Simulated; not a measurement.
Pb, fcc: geometry optimisation

Theory: DFT, RPBE, plane waves (420 eV) with PAW, scalar-relativistic. The PAW files were generated under PBE, with cores re-solved for the functional.

k-point mesh 11×11×11, Fermi-Dirac smearing 0.1 eV, no spin polarisation. Cell and atoms relax.

Starting structure:

```yaml
crystal:
  lattice:
    - [0.0, 2.47525, 2.47525]
    - [2.47525, 0.0, 2.47525]
    - [2.47525, 2.47525, 0.0]
  atoms:
    - { symbol: Pb, position: [0.0, 0.0, 0.0] }
hamiltonian:
  xc: rpbe
  pseudopotentials:
    kind: paw
    paw:
      Pb: "pseudopotentials/Pb.paw"
basis:
  ecutwfc: 420
  fft_grid_basis: typed
kpoints:
  mp_grid: { grid: [11, 11, 11], shift: [0, 0, 0] }
magnetization:
  spin_polarized: false
scf:
  occupations: { method: fermi_dirac, width: 0.1 }
relax:
  max_steps: 60
  f_tol: 0.01
  cell: {}
```

The pressure at the start is 3.9 GPa. By how much does the volume change?

From 30.33 to 33.19 Å³ per atom, 9.4 %. The final cell has a = 5.101 Å.

How much energy does the relaxation gain?

31.7 meV per atom.

Path of the relaxation (the plane waves are chosen anew near the end, which can shift the energy a little):

```
step  E − E(final) (meV/atom)  V (Å³/atom)  P (GPa)  max force (eV/Å)
   0                    31.66       30.331     3.85             0.000
   1                     0.39       33.074     0.14             0.000
   2                     0.35       33.187     0.02             0.000
   3                     0.00       33.187     0.02             0.000
```

A run of the RPBE relaxation behind this took 2.3 s (wall time) on 4 threads (processor not recorded). The program was a development build.
